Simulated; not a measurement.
A run of the program is set up as follows.

The input input.yaml:

```yaml
crystal:
  lattice:
    - [5.301, 0.0, 0.0]
    - [0.0, 6.298, 0.0]
    - [0.0, 0.0, 3.882]
  atoms:
    - { symbol: Te, position: [0.72, 0.14, 0.5] }
    - { symbol: Te, position: [0.78, 0.64, 0.0] }
    - { symbol: Te, position: [0.28, 0.86, 0.5] }
    - { symbol: Te, position: [0.22, 0.36, 0.0] }
    - { symbol: Co, position: [0.5, 0.5, 0.5], spin: 2.0 }
    - { symbol: Co, position: [0.0, 0.0, 0.0], spin: 2.0 }
hamiltonian:
  xc: pbesol
  pseudopotentials: { kind: paw }
magnetization:
  spin_polarized: true
kpoints:
  mp_grid: { grid: [5, 4, 7] }
  band_path:
    path:
      - [[0.0, 0.0, 0.0], [0.0, 0.0, 0.5], [0.5, 0.0, 0.5], [0.5, 0.0, 0.0], [0.0, 0.0, 0.0], [0.0, 0.5, 0.0], [0.0, 0.5, 0.5], [0.5, 0.5, 0.5], [0.5, 0.5, 0.0], [0.0, 0.5, 0.0]]
      - [[0.5, 0.0, 0.0], [0.5, 0.5, 0.0]]
      - [[0.0, 0.5, 0.5], [0.0, 0.0, 0.5]]
      - [[0.5, 0.0, 0.5], [0.5, 0.5, 0.5]]
    npoints: 14
scf:
  occupations: { method: fermi_dirac, width: 0.05 }
  n_extra_bands: 15
output:
  forces: true
  stress: true
  eigenvalues: true
  fatbands: true
  write_density: true
  write_potential: true
  elf: true
  volumetric_format: npy
```

Potentials or basis: built-in PAW.

Command:

```console
$ dft run input.yaml --threads 2 --pin off --max-ram 5632MiB --backend cpu --events-out ev --progress --plain --runs-dir out
```

(1) Estimate the net moment.

(2) Estimate the largest force.

(3) What does it give for the site moments?

Results:

(1) 0.61 μB per cell.

(2) 0.435 eV/Å.

(3) Te +0.01; Co +0.29 μB.

Caveat: spin-orbit coupling is left out, which moves the levels of the heavy elements; the PAW data sets come from PBE, with cores solved anew for the run's functional, which leaves a small shift of forces and pressure.

Time and hardware: the PBEsol band structure behind this (6 atoms in its input) needed 76 s (wall time) on 2 threads of Intel Xeon Platinum 8488C (Sapphire Rapids), with a peak memory of 1.4 GiB. The host was shared with other jobs. The program was a development build.
